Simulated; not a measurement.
Simulated. Plane-wave DFT: an element X is put into a periodic supercell of the crystal below and the atoms relax. X is one of the candidates, and is told by the neutral defect's formation energy over the elements (uncorrected), its moments where the run had spin, and its relaxed neighbours, eight at most.

```
cell
1.0
     0.0000    3.2848    3.2848
     3.2848    0.0000    3.2848
     3.2848    3.2848    0.0000
Te Pb
1 1
Direct
  0.0000 0.0000 0.0000
  0.5000 0.5000 0.5000
```

- host atoms in supercell: 32
- functional: PBE
- wave cutoff: 420 eV
- k mesh: 2, 2, 2
- k shift: 0.5, 0.5, 0.5 mesh steps
- gaussian smearing: 0.02 eV
- start displacement: 0 angstrom
- electrons started on: no chosen atoms
- candidate elements: P, S, Mn, Zr, Ba, Hf
- found formation energy: 0.073 eV
- found largest move from host sites: 0.144 angstrom

```tsv
supercell vector	supercell times a (host cell vectors)	supercell times b (host cell vectors)	supercell times c (host cell vectors)
A	-1	-1	3
B	-1	-1	-1
C	3	-1	-1
```

```tsv
change element	change kind	change place a (host cell vectors)	change place b (host cell vectors)	change place c (host cell vectors)
X	on Te	0	-1	0
```

```csv
found neighbour element,found neighbour distance (angstrom)
Pb,3.141
Pb,3.141
Pb,3.141
Pb,3.141
Pb,3.141
Pb,3.141
```

Q: Which element is X?

A: S.

Caveats: the atoms kept the symmetry of the start, so a distorted state could lie lower; the supercell is small.

Run times: 4 timed runs behind this (inputs of 2 to 32 atoms) took 1.1 to 30 s of wall time each, on 8 threads of Arm Neoverse V1. For example: PBE cell relaxation (2 atoms), 1.4 s; PBE single point (32 atoms), 7.3 s; PBE relaxation (32 atoms), 30 s. The times give a sense of scale, and aren't a controlled comparison. The machines were shared, so the times are rough. The program was a development build.
